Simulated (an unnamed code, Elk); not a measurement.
## Zr: computed DOS

```cif
data_structure
_symmetry_space_group_name_H-M 'Im-3m'
_symmetry_Int_Tables_number 229
_cell_length_a 3.6200
_cell_length_b 3.6200
_cell_length_c 3.6200
_cell_angle_alpha 90.000
_cell_angle_beta 90.000
_cell_angle_gamma 90.000
_cell_volume 47.44
loop_
_atom_site_label
_atom_site_type_symbol
_atom_site_symmetry_multiplicity
_atom_site_Wyckoff_symbol
_atom_site_fract_x
_atom_site_fract_y
_atom_site_fract_z
_atom_site_occupancy
Zr1 Zr 2 a 0.00000 0.00000 0.00000 1
```

The runs use the primitive cell with vectors (-1.810, 1.810, 1.810), (1.810, -1.810, 1.810), (1.810, 1.810, -1.810) Å, to which the k mesh refers.

The geometry is COD entry 9008559, unchecked; take it as a test cell.

Theory: DFT, PBE, all-electron APW+lo, Dirac cores, scalar-relativistic bands (Elk 11.2.3 with local patches).

Settings: a Γ-centred 13×13×13 k mesh, Fermi–Dirac smearing of 0.0544 eV, R·Kmax = 8 on the mean sphere radius, lmax = 10, no spin polarisation; the unnamed code's LAPW agrees with Elk's plain run of this crystal in finding no gap (where the two part, Elk's levels and gaps are left out).

(1) Which of the resolved shells contributes most within 0.3 eV of the Fermi level?

(2) Where is the centre of the filled Zr d states between -15 eV and the top of the filled states?

(3) Tabulate the density of states.

## Answers

(1) Zr d, with 51 % of all states there; Zr p follows with 7 %.

(2) -1.08 eV from the Fermi level.

(3) States per eV and cell, averaged over 0.6 eV, from -5.5 to 5.9 eV, with energies (bin centres) from the Fermi level; empty bins are left out. The partial columns, the largest 5 alone, are parts inside the muffin-tin spheres by angular momentum, or the part between the spheres (interstitial), summed over atoms of an element.
```
E (eV)  total  Zr d  interstitial  Zr p  Zr s  Zr f
  -5.3   0.01  0.00          0.01  0.00  0.00  0.00
  -4.8   0.07  0.00          0.05  0.00  0.02  0.00
  -4.2   0.13  0.00          0.08  0.01  0.04  0.00
  -3.6   0.20  0.01          0.13  0.01  0.05  0.00
  -3.0   0.39  0.06          0.23  0.02  0.08  0.00
  -2.4   0.92  0.27          0.49  0.04  0.11  0.00
  -1.9   1.37  0.54          0.68  0.06  0.09  0.00
  -1.3   0.78  0.35          0.37  0.03  0.03  0.00
  -0.7   1.66  0.91          0.66  0.07  0.00  0.01
  -0.1   1.98  1.05          0.80  0.12  0.01  0.01
   0.5   1.85  0.97          0.73  0.13  0.01  0.01
   1.0   0.69  0.38          0.25  0.05  0.00  0.01
   1.6   0.35  0.23          0.10  0.01  0.00  0.00
   2.2   0.81  0.55          0.21  0.02  0.01  0.01
   2.8   1.27  0.92          0.30  0.02  0.01  0.01
   3.3   1.55  1.20          0.31  0.02  0.01  0.01
   3.9   2.04  1.67          0.33  0.02  0.01  0.01
   4.5   1.69  1.33          0.29  0.04  0.03  0.01
   5.1   0.76  0.56          0.15  0.04  0.02  0.01
   5.7   0.49  0.35          0.09  0.03  0.01  0.00
```

Wall times: unnamed code, 14 s on one thread (processor not recorded). The unnamed code was a development build.
